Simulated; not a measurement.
# YbCu4Ni: what a change of basis.ecutwfc, scf.mixing.algorithm, scf.mixing.beta, scf.mixing.preconditioner does

Computed with a plane-wave PAW code (scalar-relativistic, PAW set soft_2): PBE, no spin polarisation, 420 eV cutoff, k-mesh 4×4×4. These are the settings of the reference run.

Cell:

```
cell
1.0
     0.0000    0.0000   -6.9990
     0.0000    6.9990    0.0000
     6.9990    0.0000    0.0000
Cu Ni Yb
16 4 4
Direct
  0.1239 0.6239 0.8761
  0.1239 0.1239 0.3761
  0.6239 0.6239 0.3761
  0.6239 0.1239 0.8761
  0.8761 0.3761 0.8761
  0.8761 0.8761 0.3761
  0.3761 0.3761 0.3761
  0.3761 0.8761 0.8761
  0.8761 0.6239 0.1239
  0.8761 0.1239 0.6239
  0.3761 0.6239 0.6239
  0.3761 0.1239 0.1239
  0.1239 0.3761 0.1239
  0.1239 0.8761 0.6239
  0.6239 0.3761 0.6239
  0.6239 0.8761 0.1239
  0.2500 0.2500 0.7500
  0.2500 0.7500 0.2500
  0.7500 0.2500 0.2500
  0.7500 0.7500 0.7500
  0.5000 0.0000 0.5000
  0.5000 0.5000 0.0000
  0.0000 0.0000 0.0000
  0.0000 0.5000 0.5000
```

The reference run of this cell is solved again as a single point with these keys changed:

| key | reference run | changed run |
| --- | --- | --- |
| basis.ecutwfc | 420 | 200 eV |
| scf.mixing.algorithm | not typed | broyden |
| scf.mixing.beta | not typed | 0.2 |
| scf.mixing.preconditioner | not typed | none |

Question: How does the changed run end?

Answer: 

| quantity | reference run | changed run |
| --- | --- | --- |
| energy, changed less reference (meV an atom) | 0 | 14274.3 |
| pressure (GPa) | 0.0 | 13.6 |
| largest force (eV/Å) | 0.01 | 0.21 |
| gap on the mesh (eV) | 0.00 | 0.00 |

The energy moves by 14274 meV an atom (342.58 eV for the cell). It took 16 iterations from the trained starting density.

Caveats: the reference run: 4f shell without a U, which puts 4f levels too near the Fermi level; the reference run: a metal with Cr, Mn, Fe, Co or Ni was run without spin, and may be magnetic; a single point, atoms not relaxed again; the changed cutoff lies under the advised one, so the shift is an error of the basis.

Cost: of two timed runs behind this (inputs of 24 atoms), the shorter took 5.2 s of wall time and the longer 10 s, on 8 threads of Intel Xeon 6975P-C (Granite Rapids). For example: PBE single point, 10 s. Launch command: `dft run input.yaml --threads 8 --pin off --max-ram 14336MiB --backend cpu --events-out ev --progress --plain --runs-dir out`. The hosts were shared with other jobs. The program was a development build.
